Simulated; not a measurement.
# CuPd: enthalpy against pressure

CuPd, Pm-3m, a = 2.980 Å. The structure is a COD entry; whether it is the stable form wasn't checked. The program: r2SCAN, PAW, 500 eV, Γ-centred 14×14×14 mesh on 2 atoms, Gaussian smearing 0.10 eV; no spin polarisation. Cell and atoms are relaxed at each pressure, and no other structure is tried, so the rows at high pressure may lie past a change of phase. y is the enthalpy over the state at zero pressure; there V0 = 13.230 Å³/atom. The pressures are the targets, met within 0.05 GPa.

```tsv
P (GPa)	y (eV/atom)
-2.0	-0.1661
0.0	0.0000
2.0	0.1642
5.0	0.4072
10.0	0.8043
20.0	?
40.0	3.0316
```

Problem. Fit y = c1 P + c2 P² + c3 P³ to the other rows, say what c1 and c2 mean, and predict the missing value.

Solution. Least squares on the rows shown. y = 0.082554 P − 0.00022724 P² + 1.4532×10⁻⁶ P³. Since dH/dP = V, c1 is V0: 0.082554 eV/GPa × 160.2 = 13.225 Å³ against 13.230; c2 = −V0/(2B0) gives B0 = 182 GPa, where a Birch–Murnaghan fit to the volumes of the same runs (not shown) gives 173 GPa: a cubic over this range folds the higher terms into c2. At P = 20.0 the fit asked for gives 1.5718 eV/atom. The run gave 1.5731 eV/atom, so the fit is 0.0013 eV/atom too low, 0.041 % of the span of the series, against an rms of 0.00005 eV/atom on the fitted rows. With a term in P⁴ added, a fit to the same known rows predicts 1.5737 eV/atom, a smaller miss on the other side.

Cost: 7 of the runs behind this (inputs of 2 atoms) took 30 to 54 s of wall time each (median 33 s), on one thread of Arm Neoverse N1 (where recorded). Of these: r2SCAN cell relaxation, 54 s. Launch command of the longest: `dft run input.yaml --threads 1 --pin off --max-ram 2560MiB --backend cpu --events-out ev --progress --plain --runs-dir out`. Some hosts were shared, so the times are rough. The program was a development build.
